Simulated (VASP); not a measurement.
Here is a VASP 6.6.1 calculation.

The input INCAR:

```
SYSTEM = TiS2
PREC = Accurate ; ENCUT = 520
EDIFF = 1E-6 ; ISMEAR = 0
SIGMA = 0.1 ; LREAL = .False.
LASPH = .True. ; NELM = 100
ALGO = Fast ; ISIF = 2
LWAVE = .False. ; LCHARG = .False.
GGA = PE ; NBANDS = 60
```

Contents of KPOINTS:

```
regular mesh
0
Gamma
  6 6 6
  0 0 0
```

The input POSCAR:

```
TiS2
1.0
    0.0000000000      4.9153215599      4.9153215599
    4.9153215599      0.0000000000      4.9153215599
    4.9153215599      4.9153215599      0.0000000000
Ti S
4 8
Direct
    0.1250000000      0.1250000000      0.6250000000
    0.1250000000      0.6250000000      0.1250000000
    0.6250000000      0.1250000000      0.1250000000
    0.1250000000      0.1250000000      0.1250000000
    0.3725289342      0.3725289342      0.3725289342
    0.3675868025      0.8774710658      0.8774710658
    0.8774710658      0.8774710658      0.3675868025
    0.8774710658      0.3675868025      0.8774710658
    0.8774710658      0.8774710658      0.8774710658
    0.8824131975      0.3725289342      0.3725289342
    0.3725289342      0.8824131975      0.3725289342
    0.3725289342      0.3725289342      0.8824131975
```

Potentials or basis: VASP PAW PBE potentials, release 64 (Ti_sv, S).

Launch:

```console
$ cat potpaw_PBE.64/Ti_sv/POTCAR potpaw_PBE.64/S/POTCAR > POTCAR
$ mpirun -np 1 vasp_std > vasp.out
```

(1) Predict the band gap on the k mesh.

(2) What does it give for the largest force?

(3) What does it give for the pressure?

Answers

(1) none (metal or under the smearing width).

(2) 0.009 eV/Å.

(3) -0.1 GPa.

The PBE single point behind this (12 atoms in its input) took 12 min (wall time) on one MPI rank of Intel Xeon Platinum 8488C (Sapphire Rapids). The host was shared with other jobs, which can slow a run.
